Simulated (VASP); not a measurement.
Wanted: the native input for a VASP 6.6.1 run.

```yaml
Task: single point
Functional: PBE
Potentials_or_basis: VASP PAW PBE potentials, release 64 (Te, Pt)
Cutoff: 520 eV
k_mesh: 11 × 11 × 11
Occupations: fermi-dirac, width 0.08 eV
Spin: no spin polarisation
Dipole_correction: no
Further_INCAR_settings: ALGO = Fast; EDIFF = 1e-07; NBANDS = 24
```

The structure of TePt lies in POSCAR:

```
TePt
1.0
    1.9815661262      1.1440577364      6.6610305258
   -1.9815661262      1.1440577364      6.6610305258
    0.0000000000     -2.2881154728      6.6610305258
Te Pt
2 2
Direct
    0.5980000000      0.5980000000      0.5980000000
    0.4020000000      0.4020000000      0.4020000000
    0.8703333333      0.8703333333      0.8703333333
    0.1296666667      0.1296666667      0.1296666667
```

One way to write it, as run:

INCAR

```
PREC     = Accurate       # precision mode
ENCUT    = 520            # plane-wave cutoff, eV
EDIFF    = 1E-7           # SCF threshold, eV
ISMEAR   = -1             # smearing method
SIGMA    = 0.08           # smearing width, eV
LREAL    = False          # projectors in reciprocal space
LASPH    = True           # aspherical terms in the spheres
NELM     = 100            # most SCF steps
ALGO     = Fast           # electronic algorithm
ISIF     = 2              # what is computed and relaxed
LWAVE    = False          # write WAVECAR
LCHARG   = False          # write CHGCAR
GGA      = PE             # functional
NBANDS   = 24             # bands
```

KPOINTS

```
Automatic mesh
0
Gamma
  11 11 11
```

Potentials or basis: VASP PAW PBE potentials, release 64 (Te, Pt).

Run with:

```bash
$ cat potpaw_PBE.64/Te/POTCAR potpaw_PBE.64/Pt/POTCAR > POTCAR
$ mpirun -np 1 vasp_std > vasp.out
```

Results of the run:

* Pressure: 4.7 GPa
* Largest force: 0.342 eV/Å
* Band gap on the k mesh: none (metal or under the smearing width)

Run time: 22 min on 1 thread of Intel(R) Xeon(R) Platinum 8488C (Sapphire Rapids), on a shared host, peak memory 0.58 GiB.
